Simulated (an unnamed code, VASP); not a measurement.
Two plane-wave programs on Fe2Ge

File INCAR:

```
ALGO = Normal ; EDIFF = 1E-7
ENCUT = 520 ; GGA = PE
ISIF = 2 ; ISMEAR = -1
ISPIN = 2 ; LASPH = True
LCHARG = False ; LMAXMIX = 4
LORBIT = 11 ; LREAL = False
LWAVE = False ; MAGMOM = 0 3 3
NBANDS = 26 ; NELM = 100
PREC = Accurate ; SIGMA = 0.05
```

Contents of KPOINTS:

```
k-points
0
Gamma
  7 7 10
```

The input POSCAR:

```
Fe2Ge
1.0
    4.2184250218      0.0000000000      0.0000000000
   -2.1092125109      3.6532632329      0.0000000000
    0.0000000000      0.0000000000      2.6610287267
Ge Fe
1 2
Direct
    0.0000000000      0.0000000000      0.0000000000
    0.3333333333      0.6666666667      0.5000000000
    0.6666666667      0.3333333333      0.5000000000
```

The input input.yaml:

```yaml
crystal:
  lattice:
    - [4.2184250218, 0.0, 0.0]
    - [-2.1092125109, 3.6532632329, 0.0]
    - [0.0, 0.0, 2.6610287267]
  atoms:
    - { symbol: Ge, position: [0.0, 0.0, 0.0] }
    - { symbol: Fe, position: [0.3333333333, 0.6666666667, 0.5], spin: 3.0 }
    - { symbol: Fe, position: [0.6666666667, 0.3333333333, 0.5], spin: 3.0 }
hamiltonian:
  xc: pbe
  pseudopotentials: { kind: paw }
magnetization:
  spin_polarized: true
kpoints:
  mp_grid: { grid: [7, 7, 10] }
scf:
  occupations: { method: fermi_dirac, width: 0.05 }
output:
  forces: true
  stress: true
  eigenvalues: true
```

Change from the starting cell: volume scaled by 1.04.

Alike in both runs: task single point; functional PBE; k mesh 7 × 7 × 10; occupations fermi-dirac, width 0.05 eV; collinear spin, ferromagnetic start.

|  | VASP | unnamed code |
| --- | --- | --- |
| version | VASP 6.6.1 | unnamed code |
| potentials or method | VASP PAW PBE potentials, release 64 (Ge_d, Fe) | unnamed-code PAW |
| plane-wave cutoff (eV) | 520 | 420 |
| valence electrons in the cell | 30 | 46 |

```csv
,VASP,unnamed code,unnamed code less VASP
gap on the k mesh at the Fermi level (eV),none,none,-
pressure (GPa),-4.4,-4.2,+0.12
largest component of the traceless stress (GPa),0.47,0.60,+0.127
net moment per atom (μB),1.74,1.75,+0.003
size of the moment on the site where the two differ most (μB),2.57,2.56,-0.015
```

Site moments also hang on the region over which each program counts them. A gap of «none» marks a metal or a gap that the smearing closes. The functional is the same, so the differences come from potentials, cutoffs and numerics. The two sets of potentials don't hold the same shells in valence.

Time and hardware:

|  | VASP | unnamed code |
| --- | --- | --- |
| wall time | not given | 10 s |
| run on | 1 core | 2 threads |
| processor | Intel Xeon 6975P-C (Granite Rapids) | Intel Xeon at 2.5 GHz (Skylake/Cascade Lake) |
| launch command | `mpirun -np 1 vasp_std > vasp.out` | `dft run input.yaml --threads 2 --pin off --max-ram 5120MiB --backend cpu --events-out ev --progress --plain --runs-dir out` |

Each time is that of a single run on a host shared with other jobs, which can slow it. A time includes anything else that the run computed. The unnamed code was a development build. These times show the scale of the cost.
